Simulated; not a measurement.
The system is ZrTiN2.

```xyz
4
Lattice="3.1587 0.0000 0.0000 0.0000 3.1587 0.0000 0.0000 0.0000 4.4597" Properties=species:S:1:pos:R:3 pbc="T T T"
Zr    0.0000    0.0000    0.0000
Ti    1.5794    1.5794    2.2298
N     1.5794    1.5794    0.0000
N     0.0000    0.0000    2.2298
```

The cell comes from a database or a generator and needn't be the stable form of this composition.

```yaml
Program: an electronic-structure code
Task: relaxation of cell and atoms
Functional: PBEsol
Potentials_or_basis: all-electron LAPW, scalar-relativistic
Basis_error_allowed: 0.002 eV/atom
k_mesh: 8 × 8 × 6
Occupations: fermi-dirac, width 0.05 eV
Spin: no spin polarisation
```

At the start: volume 11.12 Å³/atom.

Task: Where does the relaxation end?

Result: Over 5 steps the energy falls by 13.8 meV/atom and the volume is 10.70 Å³/atom (-3.9 %); space group P4/mmm (No. 123, to 0.05 Å).

The path:
```csv
step,energy change (eV),largest force (eV/Å),volume (Å³)
1,0.0000,0.0000,44.50
2,-0.0516,0.0000,42.36
3,-0.0552,0.0000,42.81
4,-0.0552,0.0000,42.78
5,-0.0552,0.0000,42.78
```

Final structure:
```
CELL_PARAMETERS angstrom
3.11610 0.00000 0.00000
0.00000 3.11610 0.00000
0.00000 0.00000 4.40608
ATOMIC_POSITIONS crystal
Zr 0.00000 0.00000 0.00000
Ti 0.50000 0.50000 0.50000
N 0.50000 0.50000 0.00000
N 0.00000 0.00000 0.50000
```

The PBEsol cell relaxation behind this (4 atoms in its input) took 56 s (wall time) on 2 threads of Arm Neoverse V1, with a peak memory of 0.52 GiB. The command was `dft run input.yaml --threads 2 --pin off --max-ram 8192MiB --backend cpu --events-out ev --progress --plain --runs-dir out`. The host was shared with other jobs. The program was a development build.
